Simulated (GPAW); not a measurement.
**CSO: changing the functional**

Symmetry: R3m, No. 160, trigonal system. The conventional cell has a = 6.588 Å, b = 6.588 Å, c = 6.071 Å, α = 90.00°, β = 90.00°, γ = 120.00°. Around S (site symmetry 3m) lie 1 C at 1.56 Å. O (site symmetry 3m) has 1 C at 1.18 Å as nearest neighbours. C (site symmetry 3m) has 1 O at 1.18 Å as nearest neighbours.

The cell comes from a database or a generator and needn't be the stable form of this composition.

Kept alike: task band structure; k mesh 5 × 5 × 5; occupations fermi-dirac, width 0.05 eV; no spin polarisation. Program: GPAW, potentials by row: the program's PAW data sets (release 1.2.1) made for this functional (LDA); PAW data sets generated for this functional (PBEsol); GPAW PAW data sets (gpaw-data 1.2.1) (r2SCAN), cutoff 800 eV. The mesh is that of the run's cell of 3 atoms. No spin-orbit coupling.

| functional | band gap (eV) | pressure (GPa) |
| --- | --- | --- |
| LDA | 4.774 | -2.20 |
| PBEsol | 4.893 | -0.55 |
| r2SCAN | 5.353 | -1.66 |

Pressure is positive in compression; the values hold the error of the finite cutoff, so their zero can differ a little from the energy's minimum. Gaps are the smaller of the mesh's and the band path's.

The band gap runs from 4.774 (LDA) to 5.353 eV (r2SCAN). The pressure runs from -2.20 (LDA) to -0.55 GPa (PBEsol).

Wall times with 3 atoms in the input: LDA band structure, 81 s; PBEsol band structure, 84 s; r2SCAN band structure, 3.9 min. They ran on one thread of AMD EPYC 7B13 (Zen 3). This isn't a like-for-like benchmark. The hosts were shared, so the times are rough.
